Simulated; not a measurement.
Crystal: Hf2Si.

```
Hf Si
1.0
    -3.27535    3.27535    2.58282
     3.27535   -3.27535    2.58282
     3.27535    3.27535   -2.58282
Hf Si
4 2
Direct
  0.16906 0.65263 0.81555
  0.66699 0.85275 0.49876
  0.84776 0.34563 0.19791
  0.34309 0.15815 0.50350
  0.73721 0.73742 0.98868
  0.24860 0.25104 0.01084
```

The cell comes from a database or a generator and needn't be the stable form of this composition.

The cell isn't the ideal one: atoms moved at random, drawn with an rms of 0.05 Å.

Below is the output of the program for this cell. Logs are shortened: lines on timing, memory, paths and dates and some standing lists are left out, and cuts for length are marked.

```text
Warning: RAYON_NUM_THREADS=2 ignored (pool sized by the plan → 2); use --threads N
Engine: dft, x86_64-unknown-linux-gnu
Pseudopotentials: kind: paw
Pseudopotential: Hf, paw, valence charge 26, recommended cutoff 420 eV (normal), Hf.paw
Pseudopotential: Si, paw, valence charge 4, recommended cutoff 420 eV (normal), Si.paw
Functional definition: PBE
  parameter kappa = 0.804
  parameter beta = 0.06672455060314922
  exchange = pbe_x(kappa = kappa, mu = beta*pi^2/3)
  correlation = pbe_c(beta = beta)
Crystal: 6 atoms, lattice volume = 110.833 Å³
Basis set: ecut = 420 eV, 2153 PW (Γ), exchange–correlation on 72×72×72 points (8 copies of the dense FFT grid, shifted against one another)
Bands: 68, of which v1, the nominal top of the filled ones, is band 56 counted from 1 (55 counted from 0)
Symmetry: 1 space group operations
[... 42 lines left out ...]
  Σ components = -64161.389504   (vs F -64161.389504, Δ=0.00e0)
--- Forces (eV/Å), atoms counted from 1 ---
  atom   1  Hf     0.88278070    -0.59460679    -0.17501007
  atom   2  Hf     0.06673343     0.21724364    -0.33849873
  atom   3  Hf    -0.33181332    -0.37684531     0.06359968
  atom   4  Hf    -0.23640983    -0.02932497    -0.17425990
  atom   5  Si     0.14938991     0.76521566     0.57063848
  atom   6  Si    -0.53066675     0.01830205     0.05352790
  max |Σ_I F_I| component: 1.57e-5 eV/Å
--- Stress (GPa, compression-positive) ---
        2.041525       0.370865      -0.119195
        0.370865       2.981693       0.514137
       -0.119195       0.514137       2.542955
  P = ⅓ Tr σ = 2.5221 GPa (25.221 kbar)
--- Band table (eV; the first three rows and the last of 172) ---
  k-point 0: bands = ["-43.0166", "-42.9825", "-42.9387", "-42.9359", "-11.9723", "-11.9282", "-11.8102", "-11.8044", "-11.7845", "-11.7623", "-11.6733", "-11.6571", "-11.6523", "-11.3467", "-11.3216", "-11.3080", "6.9806", "7.0182", "7.0205", "7.0227", "7.0256", "7.0304", "7.0307", "7.0321", "7.0352", "7.0362", "7.0387", "7.0398", "7.0439", "7.0443", "7.0548", "7.0610", "7.0625", "7.0643", "7.0654", "7.0671", "7.0688", "7.0704", "7.0720", "7.0782", "7.0900", "7.0940", "7.0956", "7.0990", "7.7701", "12.3360", "14.3760", "14.7489", "15.1228", "15.1472", "16.9083", "16.9632", "17.0634", "17.1202", "17.3525", "17.4859", "20.2487", "20.4714", "20.5797", "20.8230", "20.9147", "20.9807", "21.0764", "21.8794", "22.6581", "23.5239", "23.9855", "24.2157"]
  k-point 1: bands = ["-43.0144", "-42.9821", "-42.9412", "-42.9361", "-11.9670", "-11.9283", "-11.8105", "-11.8028", "-11.7886", "-11.7812", "-11.6681", "-11.6589", "-11.6081", "-11.3529", "-11.3346", "-11.3226", "6.9886", "7.0199", "7.0207", "7.0216", "7.0254", "7.0281", "7.0295", "7.0316", "7.0359", "7.0371", "7.0388", "7.0419", "7.0437", "7.0447", "7.0546", "7.0614", "7.0632", "7.0640", "7.0666", "7.0669", "7.0682", "7.0708", "7.0717", "7.0781", "7.0877", "7.0921", "7.0956", "7.0993", "7.8992", "12.4149", "13.9764", "14.1688", "15.3691", "15.7289", "16.7871", "16.8487", "17.0008", "17.0803", "17.4179", "17.5134", "19.8710", "20.3536", "20.4898", "20.5541", "20.7349", "21.1504", "21.9317", "22.2763", "23.0443", "23.3922", "23.9291", "24.2169"]
  k-point 2: bands = ["-43.0090", "-42.9803", "-42.9483", "-42.9363", "-11.9597", "-11.9061", "-11.8585", "-11.7973", "-11.7839", "-11.7637", "-11.6948", "-11.6398", "-11.5330", "-11.3971", "-11.3706", "-11.3254", "7.0030", "7.0173", "7.0195", "7.0224", "7.0245", "7.0280", "7.0291", "7.0331", "7.0371", "7.0379", "7.0390", "7.0435", "7.0442", "7.0477", "7.0542", "7.0606", "7.0616", "7.0654", "7.0662", "7.0670", "7.0690", "7.0718", "7.0728", "7.0779", "7.0824", "7.0868", "7.0956", "7.0998", "8.2360", "12.5925", "13.0972", "13.8555", "15.6861", "15.8421", "16.4866", "16.9921", "17.0232", "17.1342", "17.2817", "17.5589", "19.8245", "19.9713", "20.2155", "20.3374", "20.7414", "21.7903", "22.8024", "22.8848", "23.1035", "23.2177", "23.6511", "24.1573"]
  k-point 171: bands = ["-43.0020", "-42.9802", "-42.9492", "-42.9425", "-12.0196", "-11.9523", "-11.8541", "-11.7675", "-11.7265", "-11.7179", "-11.6667", "-11.6221", "-11.5204", "-11.4939", "-11.3712", "-11.3199", "7.0043", "7.0157", "7.0199", "7.0235", "7.0278", "7.0295", "7.0318", "7.0329", "7.0352", "7.0382", "7.0408", "7.0422", "7.0445", "7.0492", "7.0563", "7.0577", "7.0599", "7.0642", "7.0670", "7.0697", "7.0704", "7.0728", "7.0761", "7.0781", "7.0822", "7.0840", "7.0897", "7.0940", "8.6721", "11.0810", "13.4518", "15.3217", "15.3747", "15.9897", "16.3537", "16.4824", "17.1586", "17.4263", "17.5831", "17.8747", "19.0232", "19.5493", "19.7414", "20.9273", "21.4763", "21.8350", "22.3769", "22.5952", "22.6986", "23.1254", "23.3342", "23.6806"]
```

Problem. Write the input and the command behind it.

Solution. Single point with PBE, no spin polarisation. The files as run (others can give the same):

input.yaml
```yaml
crystal:
  lattice:
    - [-3.275352224, 3.275352224, 2.582823393]
    - [3.275352224, -3.275352224, 2.582823393]
    - [3.275352224, 3.275352224, -2.582823393]
  atoms:
    - { symbol: Hf, position: [0.169061, 0.652629, 0.815546] }
    - { symbol: Hf, position: [0.666991, 0.852751, 0.498764] }
    - { symbol: Hf, position: [0.847756, 0.345631, 0.197908] }
    - { symbol: Hf, position: [0.343095, 0.158145, 0.503497] }
    - { symbol: Si, position: [0.737211, 0.73742, -0.011318] }
    - { symbol: Si, position: [0.248604, 0.251038, 0.010843] }
hamiltonian:
  xc: pbe
  pseudopotentials: { kind: paw }
kpoints:
  mp_grid: { grid: [7, 7, 7] }
scf:
  occupations: { method: fermi_dirac, width: 0.05 }
output:
  forces: true
  stress: true
  eigenvalues: true
  write_density: true
  write_potential: true
  elf: true
  volumetric_format: npy
```

Potentials or basis: built-in PAW.
The run is started by
```bash
$ dft run input.yaml --threads 2 --pin off --max-ram 5120MiB --backend cpu --events-out ev --progress --plain --runs-dir out
```

The PBE single point behind this (6 atoms in its input) took 72 s on 2 threads of AMD EPYC 7B13 (Zen 3), with a peak memory of 1.1 GiB. The host was shared with other jobs. The program was a development build.
